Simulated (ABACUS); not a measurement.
# NiTe2 (Melonite) under changes of volume

One of the cells (22.795 Å³/atom); the others are scaled copies at fixed shape and fractional positions:

```
Te Ni
1.0
     3.86100    0.00000    0.00000
    -1.93050    3.34372    0.00000
     0.00000    0.00000    5.29700
Te Ni
2 1
Direct
  0.66667 0.33333 0.75000
  0.33333 0.66667 0.25000
  0.00000 0.00000 0.00000
```

```yaml
Program: ABACUS 3.10.1
Functional: PBE
Potentials_or_basis: PseudoDojo NC SR 0.4.1 PBE standard
Cutoff: 1333 eV
Density_cutoff: 5333 eV
Basis: plane waves
k_mesh: 8 × 8 × 5
Occupations: fermi-dirac, width 0.05 eV
Spin: collinear spin, ferromagnetic start
Starting_moments: "[0.0, 0.0, 1.0] μB"
```

| volume (Å³/atom) | energy over the lowest point (meV/atom) | pressure (GPa) | largest force (eV/Å) |
| --- | --- | --- | --- |
| 21.427 | 37.19 | 7.4 | 0.495 |
| 21.883 | ? | ? | ? |
| 22.339 | 7.84 | 3.1 | 0.170 |
| 22.795 | 1.53 | 1.3 | 0.026 |
| 23.251 | 0.00 | -0.3 | 0.111 |
| 23.707 | 2.72 | -1.7 | 0.231 |
| 24.163 | 9.23 | -2.9 | 0.342 |

**Question.** What does the run at 21.883 Å³/atom give?

**Answer.** Energy over the lowest point 19.51 meV/atom; pressure 5.1 GPa; largest force 0.326 eV/Å.

Worked out: A Birch-Murnaghan fit of order 3 (a polynomial in V^(-2/3)) to the other rows has its minimum at 23.18 Å³/atom with B0 = V·E''(V) = 77 GPa and B' = 4.9 at fixed shape and positions, which overstates the stiffness. It gives 19.50 meV/atom at 21.883 Å³/atom, against the run's 19.51, and -dE/dV = 5.1 GPa, against 5.1.

Energies are extrapolated to zero smearing.

Cost: 7 timed runs behind this (PBE equation of state; inputs of 3 atoms) took 87 s to 1.8 min of wall time each (median 95 s), on 4 MPI ranks of Intel Xeon Platinum 8488C (Sapphire Rapids). Launch command: `OMP_NUM_THREADS=1 mpirun -np 4 abacus > log`. The hosts were shared with other jobs.
